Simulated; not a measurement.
Relaxing CaMg₂Bi₂

Computed with DFT PBE, scalar-relativistic, plane waves, PAW.

The start is a database structure of CaMg₂Bi₂, space group P-3m1 (No. 164).

The final relaxation ran on this input, with the default PAW datasets:

```yaml
crystal:
  lattice:
    - [4.7236010404, 0.0, 0.0]
    - [-2.3618005202, 4.0907584983, 0.0]
    - [0.0, 0.0, 7.6512]
  atoms:
    - { symbol: Ca, position: [0.0, 0.0, 0.0] }
    - { symbol: Mg, position: [0.3333333333, 0.6666666667, 0.6301] }
    - { symbol: Mg, position: [0.6666666667, 0.3333333333, 0.3699] }
    - { symbol: Bi, position: [0.3333333333, 0.6666666667, 0.2413] }
    - { symbol: Bi, position: [0.6666666667, 0.3333333333, 0.7587] }
basis:
  ecutwfc: 420
kpoints:
  mp_grid: { grid: [12, 12, 6] }
hamiltonian:
  xc: pbe
scf:
  occupations: { method: gaussian, width: 0.02 }
output:
  forces: true
  stress: true
  eigenvalues: true
relax:
  adjacent_minimum: "off"
  f_tol: 0.01
  max_steps: 80
  cell: { stress_tol: 0.05 }
```

Launched as:

```bash
dft run input.yaml --threads 1 --pin off --max-ram 2560MiB --backend cpu --events-out ev --progress --plain --runs-dir out
```

It took 2.9 min on 1 thread of Arm Neoverse V1, with other jobs on the host, peak memory 0.67 GiB.

End of the output:

```
SCF converged after 6 iterations
Free energy (F): -30460.347379 eV
Harris-Foulkes:  -30460.347379 eV  (|F-HF|=1.09e-11)
Internal energy: -30460.347379 eV  (E = F + TS)
E sigma→0 (E₀):  -30460.347379 eV
Fermi energy:    7.582923 eV
--- Per-component energies (eV) ---
  E_band       = -1108.395016
  E_kinetic    = 1036.181239
  E_local      = -7463.482689  (includes V_loc(G=0)·N_el)
  E_nonlocal   = 1369.034710
  E_hartree    = 2588.902211
  E_xc         = -495.990540
  E_vxc        = -532.812693  (∫ρ·V_xc dr)
  E_paw        = -22771.560515  (= ΣΔE_a)
  E_vpaw       = -695.119270  (= ΣTr[D̂ρ^β])
  E_aug_tail   = -0.000891  (compensation charges beyond the density's cutoff)
  E_ewald      = -4723.430903
  E_smearing   =  0.000000  (= −TS)
  E_closure    =  0.000000  (closes the sum)
  Σ components = -30460.347379   (vs F -30460.347379, Δ=0.00e0)
--- Forces (eV/Å), atoms counted from 1 ---
  atom   1  Ca     0.00000000     0.00000000     0.00000000
  atom   2  Mg     0.00000000     0.00000000    -0.00235526
  atom   3  Mg     0.00000000     0.00000000     0.00235526
  atom   4  Bi     0.00000000     0.00000000     0.00003638
  atom   5  Bi     0.00000000     0.00000000    -0.00003638
  max |Σ_I F_I| component: 9.25e-18 eV/Å
--- Stress (GPa, compression-positive) ---
        0.003576       0.000000       0.000000
        0.000000       0.003576       0.000000
        0.000000       0.000000      -0.007695
  P = ⅓ Tr σ = -0.0002 GPa (-0.002 kbar)
--- Relaxed structure (4 steps of the walk, 4 accepted, 1 SCFs on fresh bases) ---
  F+E_penalty+E_count = -30460.34737890 eV   max|allowed force component| = 2.355e-3 eV/Å   (the final SCF, on the basis selected at the relaxed cell)
  cell:  # Å, volume = 153.6104 Å³
    - [4.789712, 0.000000, 0.000000]
    - [-2.394856, 4.148012, 0.000000]
    - [0.000000, 0.000000, 7.731633]
  atoms:
    - { symbol: Ca, position: [0.000000, 0.000000, 0.000000] }
    - { symbol: Mg, position: [0.333333, 0.666667, 0.627950] }
    - { symbol: Mg, position: [0.666667, 0.333333, 0.372050] }
    - { symbol: Bi, position: [0.333333, 0.666667, 0.239496] }
    - { symbol: Bi, position: [0.666667, 0.333333, 0.760504] }
```

Absolute energies hang on the potentials; compare differences alone.

The result has space group P-3m1 (No. 164). Ca is coordinated by 6 Bi at 3.33 Å and 6 Mg at 3.99 Å; Mg is coordinated by 4 Bi at 2.95–3.00 Å and 3 Mg at 3.40 Å (next Ca at 3.99 Å); Bi has 4 Mg at 2.95–3.00 Å and 3 Ca at 3.33 Å.

Against the elements it lies at -0.557 eV/atom. Energies over the elements count from the elements' standard structures at the same level, with no empirical corrections.

Spin–orbit coupling is left out.

Symmetry constrained the relaxation, so the result can be a saddle point.